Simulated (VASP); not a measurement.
Set up this calculation in VASP 6.6.1, as the native input.

```yaml
Task: single point
Functional: PBE
Potentials_or_basis: VASP PAW PBE potentials, release 64 (Li_sv, H, F)
Cutoff: 520 eV
k_mesh: 9 × 9 × 9
Occupations: gaussian, width 0.02 eV
Spin: no spin polarisation
Dipole_correction: no
Further_INCAR_settings: ALGO = Normal; EDIFF = 1e-07; NBANDS = 17
```

The structure of LiHF2 lies in POSCAR:

```
LiHF2
1.0
    1.4517562978      0.8381718893      4.5833638186
   -1.4517562978      0.8381718893      4.5833638186
    0.0000000000     -1.6763437787      4.5833638186
Li H F
1 1 2
Direct
    0.0000000000      0.0000000000      0.0000000000
    0.5000000000      0.5000000000      0.5000000000
    0.3971086767      0.3971086767      0.3971086767
    0.6028913233      0.6028913233      0.6028913233
```

The cell comes from a database or a generator and needn't be the stable form of this composition.

The cell isn't the ideal one: strained and moved within the space group.

The input as run:

INCAR

```
  PREC = Accurate
  ENCUT = 520
  EDIFF = 1E-7
  ISMEAR = 0
  SIGMA = 0.02
  LREAL = False
  LASPH = True
  NELM = 100
  ALGO = Normal
  ISIF = 2
  LWAVE = False
  LCHARG = False
  GGA = PE
  NBANDS = 17
```

KPOINTS

```
Automatic mesh
0
Gamma
  9 9 9
```

Potentials or basis: VASP PAW PBE potentials, release 64 (Li_sv, H, F).

The run is started by

```sh
$ cat potpaw_PBE.64/Li_sv/POTCAR potpaw_PBE.64/H/POTCAR potpaw_PBE.64/F/POTCAR > POTCAR
$ mpirun -np 1 vasp_std > vasp.out
```

It gave:

```json
{
  "Largest force": "4.515 eV/Å",
  "Band gap on the k mesh": "5.63 eV, indirect (least direct gap 5.75 eV)"
}
```

Caveat: an odd mesh through Γ misses points on the zone boundary, where band edges often lie; forces of over 1 eV/Å show positions far from the minimum, so gaps and moduli don't describe the material at rest.

Wall time 60 s on 1 thread of AMD EPYC 9R45 96-Core Processor (Zen 5), on a shared host, peak memory 0.19 GiB.
